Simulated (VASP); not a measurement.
AlPd:

```xyz
2
Lattice="3.0505 0.0000 0.0000 0.0000 3.0505 0.0000 0.0000 0.0000 3.0505" Properties=species:S:1:pos:R:3 pbc="T T T"
Pd    1.5253    1.5253    1.5253
Al    0.0000    0.0000    0.0000
```

The cell comes from a database or a generator and needn't be the stable form of this composition.

| Item | Value |
| --- | --- |
| Program | VASP 6.6.1 |
| Task | single point |
| Functional | PBE |
| Potentials or basis | VASP PAW PBE potentials, release 64 (Pd, Al) |
| Cutoff | 520 eV |
| k mesh | 9 × 9 × 9 |
| Occupations | fermi-dirac, width 0.05 eV |
| Spin | no spin polarisation |

On this cell: pressure 4.0 GPa; largest force zero by symmetry; band gap on the k mesh none (metal or under the smearing width).

The same run follows on a disturbed copy (atoms moved at random, drawn with an rms of 0.05 Å):

```
Pd Al
1.0
     3.05053    0.00000    0.00000
     0.00000    3.05053    0.00000
     0.00000    0.00000    3.05053
Pd Al
1 1
Direct
  0.50559 0.49557 0.49798
  0.98515 0.99974 0.01079
```

**Question.** What changes?

**Answer.** The energy (extrapolated to zero smearing) moves by +6.3 meV/atom; pressure 4.3 GPa; largest force 0.339 eV/Å; band gap on the k mesh none (metal or under the smearing width).

Forces on the atoms (eV/Å):
```
Pd  -0.282  0.058  0.179
Al   0.282 -0.058 -0.179
```

Stress tensor (GPa, compression positive):
```
 4.23 -0.10 -0.30
-0.10  4.40  0.06
-0.30  0.06  4.34
```

Cost: of two timed runs behind this (PBE single point; inputs of 2 atoms), the shorter took 7.7 s of wall time and the longer 40 s, on one MPI rank of Intel Xeon 6975P-C (Granite Rapids). Launch command: `mpirun -np 1 vasp_std > vasp.out`. The hosts were shared with other jobs.
